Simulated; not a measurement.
# Te2Pt (Moncheite) (P-3m1): a series of runs

The runs below take Te2Pt (Moncheite) through relaxation of cell and atoms, single point, with BLYP+D3(BJ), BLYP+D4, PBE.

All numbers are computed with an electronic-structure code; they aren't measurements. Logs are shortened: lines on timing, memory, paths and dates and some standing lists are left out, and cuts for length are marked.

## (1) Starting point

The structure is trigonal, space group P-3m1 (No. 164). The conventional cell has a = 4.010 Å, b = 4.010 Å, c = 5.201 Å, α = 90.00°, β = 90.00°, γ = 120.00°. Around Pt (site symmetry -3m) lie 6 Te at 2.66 Å. Te (site symmetry 3m) is surrounded by 3 Pt at 2.66 Å.

## (2) Relaxation of cell and atoms, BLYP+D3(BJ)

Contents of input.yaml:

```yaml
crystal:
  lattice:
    - [4.01, 0.0, 0.0]
    - [-2.005, 3.4727618692, 0.0]
    - [0.0, 0.0, 5.201]
  atoms:
    - { symbol: Pt, position: [0.0, 0.0, 0.0] }
    - { symbol: Te, position: [0.6666666667, 0.3333333333, 0.75] }
    - { symbol: Te, position: [0.3333333333, 0.6666666667, 0.25] }
hamiltonian:
  xc: blyp
  pseudopotentials: { kind: paw }
  dispersion: d3bj
kpoints:
  mp_grid: { grid: [8, 8, 5] }
scf:
  occupations: { method: fermi_dirac, width: 0.05 }
output:
  forces: true
  stress: true
  write_density: true
  write_potential: true
  elf: true
  volumetric_format: npy
relax:
  f_tol: 0.01
  max_steps: 40
  cell: { stress_tol: 0.05 }
```

Potentials or basis: built-in PAW.

Command:

```
> dft run input.yaml --threads 2 --pin off --max-ram 5632MiB --backend cpu --events-out ev --progress --plain --runs-dir out
```

What it wrote:

```text
Warning: RAYON_NUM_THREADS=2 ignored (pool sized by the plan → 2); use --threads N
Engine: dft, x86_64-unknown-linux-gnu
Pseudopotentials: kind: paw
Pseudopotential: Pt, paw, valence charge 18, recommended cutoff 420 eV (normal), Pt.paw
Pseudopotential: Te, paw, valence charge 16, recommended cutoff 420 eV (normal), Te.paw
Functional definition: BLYP
  parameter beta = 0.0042
  parameter a = 0.04918
  parameter b = 0.132
  parameter c = 0.2533
  parameter d = 0.349
  exchange = b88_x(beta = beta)
  correlation = lyp_c(a = a, b = b, c = c, d = d)
Crystal: 3 atoms, lattice volume = 72.428 Å³
Basis set: ecut = 420 eV, 1409 PW (Γ), exchange–correlation on 54×54×72 points (8 copies of the dense FFT grid, shifted against one another)
Bands: 30, of which v1, the nominal top of the filled ones, is band 25 counted from 1 (24 counted from 0)
Symmetry: 12 space group operations
Space group: P-3m1 (ITA 164), of the structure as read, at distance tolerance 4.2e-5 Å
k-points: 40 of 320
Non-local potential: Pt, projectors of the file, l = 0: 3, l = 1: 2, l = 2: 2, l = 3: 1
Non-local potential: Te, projectors of the file, l = 0: 2, l = 1: 2, l = 2: 2, l = 3: 2
PAW form: soft (Blöchl's): semilocal exchange-correlation on the pseudo side does not see the compensation charge
PAW frozen core: Pt, regenerated for the run's functional, and the local potential with it (the file was generated under x = pbe(κ = 0.804, μ = 0.2195149727645171), c = pbe(β = 0.06672455060314922))
PAW frozen core: Te, regenerated for the run's functional, and the local potential with it (the file was generated under x = pbe(κ = 0.804, μ = 0.2195149727645171), c = pbe(β = 0.06672455060314922))
PAW one-centre angular grid: Pt, 590 points (default); XC on 64 Gauss nodes
PAW one-centre angular grid: Te, 590 points (default); XC on 64 Gauss nodes
Initial density: superposition of atomic densities (neutral atoms: chi_scale 0, normalization atom), corrected by the library's trained network
Initial wavefunctions: pseudopotential atomic-orbital guess
Functional: x = b88, c = lyp
SCF iter   1: F=—  HF=-26547.981687 eV  |F-HF|=—  |Δ(HF+E_count)|=         —  Δρ=6.59e-3  dr2=3.22e-2  ethr=1.77e-3  ⟨swp⟩=6.5  Hψ=5257  notcnv=0
preconditioner: auto → LDOS  [metal: Δε(μ)=0.039 eV  Ē_g=9.278 eV  σ=0.050 eV  W_gap=0.19  n_scr=22 (ndim 8)  ℏωp=20.5 eV  f_vac=0.015  D(μ)=1.61/eV (n_scr^D=8)  β→1.0]
SCF iter   2: F=—  HF=-26547.971459 eV  |F-HF|=—  |Δ(HF+E_count)|=   1.02e-2  Δρ=1.56e-3  dr2=1.30e-3  ethr=6.44e-5  ⟨swp⟩=2.0  Hψ=2146  notcnv=0  defer=4
SCF iter   3: F=—  HF=-26547.971593 eV  |F-HF|=—  |Δ(HF+E_count)|=   1.34e-4  Δρ=8.01e-4  dr2=3.94e-4  ethr=2.60e-6  ⟨swp⟩=2.0  Hψ=2198  notcnv=0  defer=4
SCF iter   4: F=—  HF=-26547.971452 eV  |F-HF|=—  |Δ(HF+E_count)|=   1.41e-4  Δρ=1.02e-4  dr2=6.13e-6  ethr=7.88e-7  ⟨swp⟩=2.0  Hψ=2155  notcnv=0  defer=4
SCF iter   5: F=—  HF=-26547.971462 eV  |F-HF|=—  |Δ(HF+E_count)|=   1.00e-5  Δρ=2.03e-5  dr2=2.74e-7  ethr=1.23e-8  ⟨swp⟩=3.0  Hψ=2308  notcnv=0  defer=4
SCF iter   6: F=-26547.971462 eV  HF=-26547.971462 eV  |F-HF|=1.09e-8  |Δ(HF+E_count)|=   2.36e-8  Δρ=5.68e-6  dr2=3.22e-8  ethr=2.00e-10  ⟨swp⟩=9.1  Hψ=7905  notcnv=0
SCF 1 converged in 6 iterations: F = -26547.971462 eV  dr2 = 3.22e-8
relax step   1: F+E_penalty+E_count = -26547.97146215 eV  Δ(F+E_penalty+E_count) = +0.000e0 eV  max|allowed force component| = 1.478e0 eV/Å  Δτ_max = 0.0000 Å  P = +6.714 GPa  Ω = 72.428 Å³  (6 SCF iters, dr2 threshold 1.00e-7 eV, accepted)
Crystal: 3 atoms, lattice volume = 75.175 Å³
Basis set: ecut = 420 eV, 1433 PW (Γ), exchange–correlation on 54×54×72 points (8 copies of the dense FFT grid, shifted against one another)
Initial density: handed on by an earlier stage of this run
Initial wavefunctions: those handed on with the density
iter 1 solved again at ethr=2.39e-4 eV; its pass at ethr=3.10e-3 eV (dr2=1.19e-1 eV) is discarded
SCF iter   1: F=—  HF=-26548.040441 eV  |F-HF|=—  |Δ(HF+E_count)|=         —  Δρ=1.18e-2  dr2=1.21e-1  ethr=2.39e-4  ⟨swp⟩=1.4  Hψ=6384  notcnv=0
preconditioner: auto → LDOS  [metal: Δε(μ)=0.081 eV  Ē_g=8.649 eV  σ=0.050 eV  W_gap=0.36  n_scr=22 (ndim 8)  ℏωp=20.1 eV  f_vac=0.016  D(μ)=1.59/eV (n_scr^D=8)  β→1.0]
SCF iter   2: F=—  HF=-26548.030232 eV  |F-HF|=—  |Δ(HF+E_count)|=   1.02e-2  Δρ=4.48e-3  dr2=1.66e-2  ethr=2.39e-4  ⟨swp⟩=3.2  Hψ=2047  notcnv=0
SCF iter   3: F=—  HF=-26548.027564 eV  |F-HF|=—  |Δ(HF+E_count)|=   2.67e-3  Δρ=1.09e-3  dr2=1.00e-3  ethr=3.31e-5  ⟨swp⟩=2.1  Hψ=2469  notcnv=0  defer=1
SCF iter   4: F=—  HF=-26548.027403 eV  |F-HF|=—  |Δ(HF+E_count)|=   1.61e-4  Δρ=2.93e-4  dr2=6.96e-5  ethr=2.01e-6  ⟨swp⟩=2.0  Hψ=2096  notcnv=0  defer=1
[... 7 lines left out ...]
SCF iter   1: F=—  HF=-26548.147822 eV  |F-HF|=—  |Δ(HF+E_count)|=         —  Δρ=5.38e-3  dr2=2.27e-2  ethr=4.52e-5  ⟨swp⟩=1.5  Hψ=6909  notcnv=0
preconditioner: auto → LDOS  [metal: Δε(μ)=0.042 eV  Ē_g=8.825 eV  σ=0.050 eV  W_gap=0.20  n_scr=22 (ndim 8)  ℏωp=20.2 eV  f_vac=0.015  D(μ)=1.65/eV (n_scr^D=8)  β→1.0]
SCF iter   2: F=—  HF=-26548.145640 eV  |F-HF|=—  |Δ(HF+E_count)|=   2.18e-3  Δρ=1.81e-3  dr2=2.36e-3  ethr=4.52e-5  ⟨swp⟩=2.0  Hψ=1732  notcnv=0
SCF iter   3: F=—  HF=-26548.145262 eV  |F-HF|=—  |Δ(HF+E_count)|=   3.78e-4  Δρ=4.40e-4  dr2=1.39e-4  ethr=4.72e-6  ⟨swp⟩=2.0  Hψ=2153  notcnv=0
[... 10 lines left out ...]
SCF iter   3: F=—  HF=-26548.149654 eV  |F-HF|=—  |Δ(HF+E_count)|=   2.00e-7  Δρ=1.42e-4  dr2=1.70e-5  ethr=1.15e-7  ⟨swp⟩=2.0  Hψ=2195  notcnv=0
SCF iter   4: F=—  HF=-26548.149650 eV  |F-HF|=—  |Δ(HF+E_count)|=   3.68e-6  Δρ=4.98e-5  dr2=2.04e-6  ethr=3.41e-8  ⟨swp⟩=2.1  Hψ=1956  notcnv=0
SCF iter   5: F=-26548.149650 eV  HF=-26548.149650 eV  |F-HF|=6.76e-8  |Δ(HF+E_count)|=   3.84e-7  Δρ=8.62e-6  dr2=8.73e-8  ethr=6.00e-10  ⟨swp⟩=9.6  Hψ=8016  notcnv=0
SCF 4 converged in 5 iterations: F = -26548.149650 eV  dr2 = 8.73e-8
relax step   4: F+E_penalty+E_count = -26548.14964971 eV  Δ(F+E_penalty+E_count) = -4.403e-3 eV  max|allowed force component| = 1.706e-2 eV/Å  Δτ_max = 0.0024 Å  P = +0.220 GPa  Ω = 73.173 Å³  energy of the carried Pulay correction = -2.031e-4 eV  (5 SCF iters, dr2 threshold 3.00e-7 eV, accepted)
Crystal: 3 atoms, lattice volume = 73.356 Å³
iter 1 solved again at ethr=4.62e-8 eV; its pass at ethr=3.10e-3 eV (dr2=2.31e-5 eV) is discarded
SCF iter   1: F=—  HF=-26548.149738 eV  |F-HF|=—  |Δ(HF+E_count)|=         —  Δρ=1.60e-4  dr2=2.72e-5  ethr=4.62e-8  ⟨swp⟩=3.0  Hψ=6250  notcnv=0
preconditioner: auto → LDOS  [metal: Δε(μ)=0.023 eV  Ē_g=8.920 eV  σ=0.050 eV  W_gap=0.11  n_scr=22 (ndim 8)  ℏωp=20.3 eV  f_vac=0.014  D(μ)=1.72/eV (n_scr^D=8)  β→1.0]
SCF iter   2: F=—  HF=-26548.149740 eV  |F-HF|=—  |Δ(HF+E_count)|=   1.84e-6  Δρ=3.31e-5  dr2=5.05e-7  ethr=4.62e-8  ⟨swp⟩=2.0  Hψ=1464  notcnv=0
SCF iter   3: F=—  HF=-26548.149740 eV  |F-HF|=—  |Δ(HF+E_count)|=   1.12e-7  Δρ=1.62e-5  dr2=1.81e-7  ethr=3.41e-10  ⟨swp⟩=9.5  Hψ=8199  notcnv=0
SCF iter   4: F=-26548.149740 eV  HF=-26548.149740 eV  |F-HF|=2.03e-8  |Δ(HF+E_count)|=   3.65e-8  Δρ=4.81e-6  dr2=2.39e-8  ethr=3.41e-10  ⟨swp⟩=8.6  Hψ=7261  notcnv=0
SCF 5 converged in 4 iterations: F = -26548.149740 eV  dr2 = 2.39e-8
relax step   5: F+E_penalty+E_count = -26548.14973964 eV  Δ(F+E_penalty+E_count) = -8.992e-5 eV  max|allowed force component| = 9.092e-4 eV/Å  Δτ_max = 0.0003 Å  P = -0.002 GPa  Ω = 73.356 Å³  energy of the carried Pulay correction = -2.529e-4 eV  (4 SCF iters, dr2 threshold 1.71e-7 eV, accepted)
Basis set: ecut = 420 eV, 1421 PW (Γ), exchange–correlation on 60×60×72 points (8 copies of the dense FFT grid, shifted against one another)
Initial wavefunctions: pseudopotential atomic-orbital guess (no wavefunctions were taken with the density)
iter 1 solved again at ethr=8.67e-8 eV; its pass at ethr=3.10e-3 eV (dr2=4.33e-5 eV) is discarded
SCF iter   1: F=—  HF=-26548.149371 eV  |F-HF|=—  |Δ(HF+E_count)|=         —  Δρ=2.10e-4  dr2=8.07e-7  ethr=8.67e-8  ⟨swp⟩=4.0  Hψ=8271  notcnv=0
preconditioner: auto → LDOS  [metal: Δε(μ)=0.024 eV  Ē_g=8.920 eV  σ=0.050 eV  W_gap=0.12  n_scr=22 (ndim 8)  ℏωp=20.3 eV  f_vac=0.014  D(μ)=1.72/eV (n_scr^D=8)  β→1.0]
SCF iter   2: F=—  HF=-26548.150005 eV  |F-HF|=—  |Δ(HF+E_count)|=   6.34e-4  Δρ=7.56e-6  dr2=3.47e-8  ethr=1.61e-9  ⟨swp⟩=2.0  Hψ=2041  notcnv=0
SCF iter   3: F=—  HF=-26548.150005 eV  |F-HF|=—  |Δ(HF+E_count)|=   1.13e-8  Δρ=3.38e-6  dr2=1.09e-8  ethr=6.93e-11  ⟨swp⟩=2.0  Hψ=2072  notcnv=0
SCF iter   4: F=—  HF=-26548.150005 eV  |F-HF|=—  |Δ(HF+E_count)|=   2.51e-9  Δρ=9.01e-7  dr2=4.59e-10  ethr=2.17e-11  ⟨swp⟩=2.0  Hψ=2038  notcnv=0
SCF iter   5: F=-26548.150005 eV  HF=-26548.150005 eV  |F-HF|=1.82e-11  |Δ(HF+E_count)|=  2.04e-10  Δρ=1.48e-7  dr2=1.10e-11  ethr=1.00e-12  ⟨swp⟩=5.8  Hψ=7348  notcnv=0
SCF 6 converged in 5 iterations: F = -26548.150005 eV  dr2 = 1.10e-11
relax step   6: F+E_penalty+E_count = -26548.15000452 eV  Δ(F+E_penalty+E_count) = -2.649e-4 eV  max|allowed force component| = 8.234e-4 eV/Å  Δτ_max = 0.0000 Å  P = -0.004 GPa  Ω = 73.356 Å³  stress off target by 1.31e-2 GPa  SCF on the basis re-selected at this cell (its energy is not comparable with the rows above)  (5 SCF iters)
basis re-selected at this cell: Δ(F+E_penalty+E_count) = -2.649e-4 eV, ΔP = -0.002 GPa vs the last step (what re-selecting the basis moved, of the pressure what is left beyond the Pulay correction that the steps carried, after the strain that the cell walked since its last selection, with what the two solves' SCF thresholds leave and, on support functions, any second-order correction that the steps lacked; it is no measure of the basis error at this ecutwfc). The dense FFT grid was sized anew with the basis: this SCF ran on 30×30×36 points, the steps before it on 27×27×36, so part of this shift can come from that change (see relax.cell in the input reference). This SCF's stress stands 1.31e-2 GPa from its target on what of the cell is left free (relax.cell.stress_tol is 5.00e-2 GPa) and its largest allowed force component is 8.23e-4 eV/Å (relax.f_tol is 1.00e-2 eV/Å): within both
SCF converged after 5 iterations
Free energy (F): -26548.150005 eV
Harris-Foulkes:  -26548.150005 eV  (|F-HF|=1.82e-11)
Internal energy: -26548.136127 eV  (E = F + TS)
E sigma→0 (E₀):  -26548.143066 eV
Entropy (-TS):   -0.013878 eV (-4.626 meV/atom)
Fermi energy:    14.219155 eV
--- Per-component energies (eV) ---
  E_band       = -671.683226
  E_kinetic    = 1004.824702
  E_local      = -4359.109262  (includes V_loc(G=0)·N_el)
  E_nonlocal   = -426.822964
  E_hartree    = 2327.614643
  E_xc         = -504.935720
  E_vxc        = -503.128705  (∫ρ·V_xc dr)
  E_paw        = -18846.919039  (= ΣΔE_a)
  E_vpaw       = -1042.676160  (= ΣTr[D̂ρ^β])
  E_aug_tail   = -0.000203  (compensation charges beyond the density's cutoff)
  E_ewald      = -5738.948913
  E_disp       = -3.923640  (pairwise vdW)
  E_core_change = 0.084269  (= ΣΔE_core)
  E_smearing   = -0.013878  (= −TS)
  E_closure    = 0.000000  (closes the sum)
  Σ components = -26548.150005   (vs F -26548.150005, Δ=0.00e0)
--- Forces (eV/Å), atoms counted from 1 ---
  atom   1  Pt     0.00000000     0.00000000     0.00000000
  atom   2  Te     0.00000000    -0.00000000    -0.00082341
  atom   3  Te    -0.00000000     0.00000000     0.00082341
  max |Σ_I F_I| component: 1.01e-18 eV/Å
--- Stress (GPa, compression-positive) ---
       -0.013071      -0.000000      -0.000000
       -0.000000      -0.013071      -0.000000
       -0.000000       0.000000       0.013123
  P = ⅓ Tr σ = -0.0043 GPa (-0.043 kbar)
--- Band table (eV; the first three rows and the last of 40) ---
  k-point 0: bands = ["-84.7910", "-39.0068", "-39.0068", "-38.9408", "-23.2960", "-23.2960", "-23.2815", "-23.2742", "-23.2741", "-23.2741", "-23.2715", "-23.2715", "-23.2644", "-23.2644", "0.2277", "3.6264", "7.6182", "8.7620", "8.7620", "10.6297", "10.6297", "11.5500", "13.7388", "13.7388", "14.8714", "14.8714", "15.6398", "17.2381", "18.3233", "20.3764"]
  k-point 1: bands = ["-84.7910", "-39.0068", "-39.0068", "-38.9408", "-23.2947", "-23.2947", "-23.2815", "-23.2765", "-23.2765", "-23.2742", "-23.2697", "-23.2697", "-23.2651", "-23.2651", "0.4289", "3.0177", "8.3789", "8.8051", "8.8051", "10.6141", "10.6141", "11.5962", "13.3227", "13.3227", "14.6864", "15.4303", "15.4303", "17.4955", "19.0831", "20.1202"]
  k-point 2: bands = ["-84.7910", "-39.0068", "-39.0068", "-38.9408", "-23.2920", "-23.2920", "-23.2814", "-23.2795", "-23.2795", "-23.2742", "-23.2686", "-23.2686", "-23.2661", "-23.2661", "1.0155", "1.9476", "8.8784", "8.8784", "9.6606", "10.5936", "10.5936", "11.7894", "12.8847", "12.8847", "13.1237", "16.2022", "16.2022", "18.3930", "19.5485", "19.5485"]
  k-point 39: bands = ["-84.7910", "-39.0091", "-39.0084", "-38.9406", "-23.2914", "-23.2874", "-23.2848", "-23.2738", "-23.2727", "-23.2718", "-23.2702", "-23.2699", "-23.2691", "-23.2683", "2.3352", "2.5604", "7.9554", "8.4041", "8.9872", "9.8340", "10.3872", "10.6855", "10.9085", "11.5621", "11.8573", "16.0601", "16.6519", "19.3386", "20.4315", "21.6278"]
--- Relaxed structure (5 steps of the walk, 5 accepted, 1 SCFs on fresh bases) ---
  F+E_penalty+E_count = -26548.15000452 eV   max|allowed force component| = 8.234e-4 eV/Å   (the final SCF, on the basis selected at the relaxed cell)
  cell:  # Å, volume = 73.3564 Å³
    - [4.061090942396845, 0.0, 2.9026369396798482e-33]
    - [-2.0305454711984225, 3.517007923194554, 3.040445029024771e-20]
    - [4.325448055679843e-33, 4.553538420316988e-20, 5.135965104339272]
  atoms:
    - { symbol: Pt, position: [-2.4278380287467265e-34, 1.1178286016666683e-34, -3.4743388210136014e-21] }
    - { symbol: Te, position: [0.6666666666666666, 0.33333333333333326, 0.7290510414080753] }
    - { symbol: Te, position: [0.33333333333333326, 0.6666666666666665, 0.27094895859192475] }
```

It took 7.9 s on 2 threads of Intel Xeon 6975P-C (Granite Rapids), shared host; peak memory 0.46 GiB.

Results:

- Free energy: -26548.1500 eV
- Relaxed volume: 24.45 Å³/atom
- Relaxed cell: a = 4.061 Å, b = 4.061 Å, c = 5.136 Å, α = 90.00°, β = 90.00°, γ = 120.00°
- Space group after relaxing (to 0.05 Å): P-3m1 (No. 164)
- Energy gained by relaxing: 59.5 meV/atom
- Ionic steps: 6
- Pressure after relaxing: 0.0 GPa
- Band gap on the k mesh: none (metal or under the smearing width)

Step by step:
```tsv
step	energy change (eV)	largest force (eV/Å)	volume (Å³)
1	0.0000	1.4778	72.43
2	-0.0559	1.0376	75.18
3	-0.1738	0.1122	74.21
4	-0.1782	0.0171	73.17
5	-0.1783	0.0009	73.36
6	-0.1785	0.0008	73.36
```

Final structure:
```yaml
crystal:
  lattice:
    - [4.06109, 0.00000, 0.00000]
    - [-2.03055, 3.51701, 0.00000]
    - [0.00000, 0.00000, 5.13597]
  atoms:
    - { symbol: Pt, position: [0.00000, 0.00000, 0.00000] }
    - { symbol: Te, position: [0.66667, 0.33333, 0.72905] }
    - { symbol: Te, position: [0.33333, 0.66667, 0.27095] }
```

Caveat: the plane-wave basis is chosen anew once the cell has moved, so the energies of steps on either side of that aren't comparable; pairwise dispersion overbinds metals, which lowers pressure and volume; the PAW data sets come from PBE, with cores solved anew for the run's functional, which leaves a small shift of forces and pressure. Zero-point motion and thermal expansion aren't in these numbers.

## (3) Relaxation of cell and atoms, BLYP+D4

input.yaml, as its differences from that of step 2:

```diff
@@ -12,3 +12,3 @@
   pseudopotentials: { kind: paw }
-  dispersion: d3bj
+  dispersion: d4
 kpoints:
```

Potentials or basis: built-in PAW.

Command:

```
> dft run input.yaml --threads 2 --pin off --max-ram 5632MiB --backend cpu --events-out ev --progress --plain --runs-dir out
```

It took 7.7 s on 2 threads of Intel Xeon 6975P-C (Granite Rapids), shared host; peak memory 0.46 GiB.

Results (log left out):

```
Free energy                            : -26547.6402 eV
Relaxed volume                         : 24.94 Å³/atom
Relaxed cell                           : a = 4.078 Å, b = 4.078 Å, c = 5.197 Å, α = 90.00°, β = 90.00°, γ = 120.00°
Space group after relaxing (to 0.05 Å) : P-3m1 (No. 164)
Energy gained by relaxing              : 64.0 meV/atom
Ionic steps                            : 6
Pressure after relaxing                : 0.0 GPa
Band gap on the k mesh                 : none (metal or under the smearing width)
```

The path:
| step | energy change (eV) | largest force (eV/Å) | volume (Å³) |
| --- | --- | --- | --- |
| 1 | 0.0000 | 1.4675 | 72.43 |
| 2 | -0.0469 | 1.1075 | 76.53 |
| 3 | -0.1843 | 0.1270 | 75.78 |
| 4 | -0.1911 | 0.0252 | 74.60 |
| 5 | -0.1913 | 0.0014 | 74.83 |
| 6 | -0.1919 | 0.0013 | 74.83 |

Final structure:
```
Pt Te
1.0
     4.07777    0.00000    0.00000
    -2.03888    3.53145    0.00000
     0.00000    0.00000    5.19661
Pt Te
1 2
Direct
  0.00000 0.00000 0.00000
  0.66667 0.33333 0.73186
  0.33333 0.66667 0.26814
```

Levels at points of the mesh, in eV from the Fermi level:
| k point | band 21 | band 22 | band 23 | band 24 | band 25 | band 26 | band 27 | band 28 | band 29 | band 30 |
| --- | --- | --- | --- | --- | --- | --- | --- | --- | --- | --- |
| (0.00, 0.00, 0.00) | -3.53 | -2.63 | -0.48 | -0.48 | 0.72 | 0.72 | 1.38 | 3.05 | 4.01 | 6.15 |
| (0.00, -0.50, 0.00) | -3.33 | -3.24 | -3.18 | -3.12 | -2.84 | 0.05 | 2.42 | 4.09 | 5.57 | 5.58 |

Caveat: the plane-wave basis is chosen anew once the cell has moved, so the energies of steps on either side of that aren't comparable; pairwise dispersion overbinds metals, which lowers pressure and volume; the PAW data sets come from PBE, with cores solved anew for the run's functional, which leaves a small shift of forces and pressure. The run has no spin-orbit coupling, so splittings on Pt, Te are missing.

(Continued in part 2 of 2.)
